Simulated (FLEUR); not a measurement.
# NiHg (P4/mmm) in FLEUR: single point with PBE

Aim: the single point of NiHg with PBE.

Everything below comes from runs of FLEUR MaX-R8.1 (later development tree). Logs are shortened: lines on timing, memory, paths and dates and some standing lists are left out, and cuts for length are marked.

### 1 The crystal as given

The structure is tetragonal, space group P4/mmm (No. 123). Conventional cell: a = 2.984 Å, b = 2.984 Å, c = 3.140 Å, α = 90.00°, β = 90.00°, γ = 90.00°. Hg (site symmetry 4/mmm) is surrounded by 8 Ni at 2.63 Å and 4 Hg at 2.98 Å. Ni (site symmetry 4/mmm) is surrounded by 8 Hg at 2.63 Å and 4 Ni at 2.98 Å.

### 2 Single point, PBE, collinear spin, ferromagnetic start

inp.xml

```xml
<?xml version="1.0" encoding="UTF-8" standalone="no"?>
<fleurInput fleurInputVersion="0.39">
   <comment>
      NiHg                                                                                                
   </comment>
   <calculationSetup>
      <cutoffs Kmax="4.39" Gmax="13.6" GmaxXC="13.6" numbands="0"/>
      <scfLoop itmax="60" minDistance="0.00001" maxIterBroyd="15" imix="Anderson" alpha="0.05" precondParam="0.0" spinf="2.0" sdNocoIR="T"/>
      <coreElectrons ctail="T" frcor="F" kcrel="0" coretail_lmax="0"/>
      <xcFunctional name="pbe" relativisticCorrections="F"/>
      <magnetism jspins="2"/>
      <soc l_soc="F" theta="0.0" phi="0.0" spav="F"/>
      <expertModes spex="0" secvar="F"/>
      <geometryOptimization l_f="T" forcealpha="1.0" forcemix="BFGS" epsdisp="0.0005" epsforce="0.0002"/>
      <ldaU l_linMix="F" mixParam="0.05" spinf="1.0"/>
   </calculationSetup>
   <cell>
      <bzIntegration valenceElectrons="38.0" mode="hist" fermiSmearingEnergy="0.00183747">
         <kPointListSelection listName="default-1"/>
         <!-- k-points included here -->
         <xi:include xmlns:xi="http://www.w3.org/2001/XInclude" href="kpts.xml"> </xi:include>
      </bzIntegration>
      <!-- symmetry operations included here -->
      <xi:include xmlns:xi="http://www.w3.org/2001/XInclude" href="sym.xml"> </xi:include>
      <bulkLattice scale="1.0">
         <bravaisMatrix>
            <row-1>    5.6389250237502822     0.0000000000000000     0.0000000000000000</row-1>
            <row-2>    0.0000000000000000     5.6389250237502822     0.0000000000000000</row-2>
            <row-3>    0.0000000000000000     0.0000000000000000     5.9337400312439996</row-3>
         </bravaisMatrix>
      </bulkLattice>
   </cell>
   <atomSpecies>
      <species name="Mercury (Hg)" element="Hg" atomicNumber="80">
         <mtSphere radius="2.23" gridPoints="761" logIncrement="0.017"/>
         <atomicCutoffs lmax="9" lnonsphr="7"/>
         <electronConfig flipSpins="F">
            <coreConfig>(1s1/2) (2s1/2) (2p1/2) (2p3/2) (3s1/2) (3p1/2) (3p3/2) (4s1/2) (3d3/2) (3d5/2) (4p1/2) (4p3/2) (4d3/2) (4d5/2) (4f5/2) (4f7/2)</coreConfig>
            <valenceConfig>(5s1/2) (5p1/2) (5p3/2) (6s1/2) (5d3/2) (5d5/2)</valenceConfig>
         </electronConfig>
         <energyParameters s="6" p="6" d="5" f="5"/>
         <lo type="SCLO" l="0" n="5" eDeriv="0"/>
         <lo type="SCLO" l="1" n="5" eDeriv="0"/>
         <lo type="SCLO" l="1" n="5" eDeriv="1"/>
         <lo type="SCLO" l="2" n="5" eDeriv="2"/>
         <lo type="SCLO" l="3" n="5" eDeriv="2"/>
      </species>
      <species name="Nickel (Ni1.001" element="Ni" atomicNumber="28">
         <mtSphere radius="2.23" gridPoints="761" logIncrement="0.016"/>
         <atomicCutoffs lmax="9" lnonsphr="7"/>
         <electronConfig flipSpins="F">
            <coreConfig>(1s1/2) (2s1/2) (2p1/2) (2p3/2)</coreConfig>
            <valenceConfig>(3s1/2) (3p1/2) (3p3/2) (4s1/2) (3d3/2) (3d5/2)</valenceConfig>
            <stateOccupation state="(3d3/2)" spinUp="1.6" spinDown="1.6"/>
            <stateOccupation state="(3d5/2)" spinUp="2.9005" spinDown="1.8995"/>
         </electronConfig>
         <energyParameters s="4" p="4" d="3" f="4"/>
         <lo type="SCLO" l="0" n="3" eDeriv="0"/>
         <lo type="SCLO" l="1" n="3" eDeriv="0"/>
         <lo type="SCLO" l="1" n="3" eDeriv="1"/>
         <lo type="SCLO" l="2" n="3" eDeriv="2"/>
         <lo type="SCLO" l="3" n="4" eDeriv="2"/>
      </species>
   </atomSpecies>
   <atomGroups>
      <atomGroup species="Mercury (Hg)">
         <relPos label="                   1">.0000000000 .0000000000 .0000000000</relPos>
         <force calculate="T" relaxXYZ="TTT"/>
      </atomGroup>
      <atomGroup species="Nickel (Ni1.001">
         <relPos label="                   2">1.000/2.000 1.000/2.000 1.000/2.000</relPos>
         <force calculate="T" relaxXYZ="TTT"/>
      </atomGroup>
   </atomGroups>
   <output dos="F" band="F" slice="F">
      <checks vchk="F" cdinf="F"/>
      <bandDOS minEnergy="-.5*Htr" maxEnergy="0.5*Htr" sigma="0.015" storeEVData="T"/>
      <vacuumDOS vacdos="F" integ="F" star="F" nstars="0" locx1="0.0" locy1="0.0" locx2="0.0" locy2="0.0" nstm="0" tworkf="0.0"/>
      <unfoldingBand unfoldBand="F" supercellX="1" supercellY="1" supercellZ="1"/>
      <plotting iplot="0" polar="F">
         <plot TwoD="T" vec1="  1.0  0.0  0.0" vec2="  0.0  1.0  0.0" vec3="  0.0  0.0  1.0" zero="  0.0  0.0  0.0" file="plot"/>
      </plotting>
      <chargeDensitySlicing numkpt="0" minEigenval="0.0" maxEigenval="0.0" nnne="0" pallst="F"/>
      <specialOutput eonly="F"/>
      <moessbauerParams electricFieldGradient="T" isomerShift="T" coreHyperfine="T" valenceHyperfine="T"/>
      <magneticCircularDichroism mcd="F" energyLo="-10.0" energyUp="0.0"/>
   </output>
  <!-- We include the file relax.xml here to enable relaxations (see documentation) -->
  <xi:include xmlns:xi="http://www.w3.org/2001/XInclude" href="relax.xml"> <xi:fallback/> </xi:include>
</fleurInput>
```

crystal.txt

```
NiHg
&input cartesian=F /
2.9839906166  0.0000000000  0.0000000000
0.0000000000  2.9839906166  0.0000000000
0.0000000000  0.0000000000  3.1400000000
1.8897261246
1.0 1.0 1.0

2
80 0.0000000000  0.0000000000  0.0000000000
28 0.5000000000  0.5000000000  0.5000000000 : 1.001

&kpt div1=9 div2=9 div3=9 gamma=T /
```

Potentials or basis: all-electron, FLAPW.

The run is started by

```
inpgen -f crystal.txt -profile fastHighL
# inp.xml edited to the form shown
fleur_MPI
```

Output:

```text
Welcome to FLEUR        (www.flapw.de)
      MaX-Release 8.1          (www.max-centre.eu)

 ========== k-point set info ==========
 Selected k-point list: default-1
 k-point list type: mesh
 9 x 9 x 9
 Number of k points: 75

 ------------Calculation Setup---------------------------
 Number of MPI-tasks      :            1
 Number of PE/node        :            1
 Number of OMP-threads    :            1
 Most efficient MPI parallelization for:
           1           3           5          15          25          75
 Additional eigenvalue parallelization possible
 Number of basis functions:          353
 Approximate size of matrices (H+S) per k-point:         0.002 GB
 --------------------------------------------------------
 Iteration:     1   Distance:      38.87231901 me/bohr^3
 Iteration:     2   Distance:      26.35863089 me/bohr^3
 Iteration:     3   Distance:      12.90616873 me/bohr^3
 Iteration:     4   Distance:      14.49579203 me/bohr^3
 Iteration:     5   Distance:       7.00079521 me/bohr^3
 Iteration:     6   Distance:       5.46801309 me/bohr^3
 Iteration:     7   Distance:       4.24592173 me/bohr^3
 Iteration:     8   Distance:       2.99003409 me/bohr^3
 Iteration:     9   Distance:       2.56180810 me/bohr^3
 Iteration:    10   Distance:       2.55829099 me/bohr^3
 Iteration:    11   Distance:       1.17688329 me/bohr^3
 Iteration:    12   Distance:       1.17879340 me/bohr^3
 Iteration:    13   Distance:       0.59536179 me/bohr^3
 Iteration:    14   Distance:       0.65732579 me/bohr^3
 Iteration:    15   Distance:       0.61479663 me/bohr^3
 Iteration:    16   Distance:       0.60270370 me/bohr^3
 Iteration:    17   Distance:       0.41512796 me/bohr^3
 Iteration:    18   Distance:       0.07808264 me/bohr^3
 Iteration:    19   Distance:       0.09542222 me/bohr^3
 Iteration:    20   Distance:       0.08388239 me/bohr^3
 Iteration:    21   Distance:       0.04091953 me/bohr^3
 Iteration:    22   Distance:       0.05386085 me/bohr^3
 Iteration:    23   Distance:       0.02054762 me/bohr^3
 Iteration:    24   Distance:       0.01545547 me/bohr^3
 Iteration:    25   Distance:       0.00152480 me/bohr^3
 Iteration:    26   Distance:       0.00209549 me/bohr^3
 Iteration:    27   Distance:       0.00014212 me/bohr^3
 Iteration:    28   Distance:       0.00003175 me/bohr^3
 Iteration:    29   Distance:       0.00004059 me/bohr^3
 Iteration:    30   Distance:       0.00003969 me/bohr^3
 Iteration:    31   Distance:       0.00003601 me/bohr^3
 Iteration:    32   Distance:       0.00001489 me/bohr^3
 Iteration:    33   Distance:       0.00000568 me/bohr^3

 ********************************************************************
 Run finished successfully
 Stop message:
   Structural relaxation: Done
 ********************************************************************
```

Run time: 7 min. Hardware: 1 thread of Arm Neoverse V1, shared host; peak memory 0.08 GiB.

What came out:

```yaml
Free_energy: -576409.2935 eV
Band_gap_on_the_k_mesh: none (metal or under the smearing width)
Net_moment: 0.00 μB per cell
Valence_electrons_inside_the_program's_atomic_spheres: Hg 17.47; Ni 16.95 (radii Hg 2.23, Ni 2.23 bohr)
```

Levels at points of the mesh, in eV from the Fermi level:
Spin up:
| k point | band 17 | band 18 | band 19 | band 20 | band 21 | band 22 |
| --- | --- | --- | --- | --- | --- | --- |
| (0.00, 0.00, 0.00) | -0.77 | -0.77 | -0.77 | 5.18 | 6.85 | 6.85 |
Spin down:
```
           k point  band 17  band 18  band 19  band 20  band 21  band 22
(0.00, 0.00, 0.00)    -0.77    -0.77    -0.77     5.18     6.85     6.85
```

Core levels (eV from the Fermi level):
```
atom                                                                                                                                                                                                                                     levels
1 Hg  1s1/2 -83047.0, 2s1/2 -14704.6, 2p1/2 -14105.5, 2p3/2 -12157.3, 3s1/2 -3487.5, 3p1/2 -3218.2, 3p3/2 -2786.7, 4s1/2 -765.2, 3d3/2 -2342.2, 3d5/2 -2249.7, 4p1/2 -649.8, 4p3/2 -545.6, 4d3/2 -357.4, 4d5/2 -338.0, 4f5/2 -95.9, 4f7/2 -91.7
2 Ni                                                                                                                                                                                    1s1/2 -8202.1, 2s1/2 -973.0, 2p1/2 -847.6, 2p3/2 -830.1
```

The run has no spin-orbit coupling, so splittings on Hg are missing.
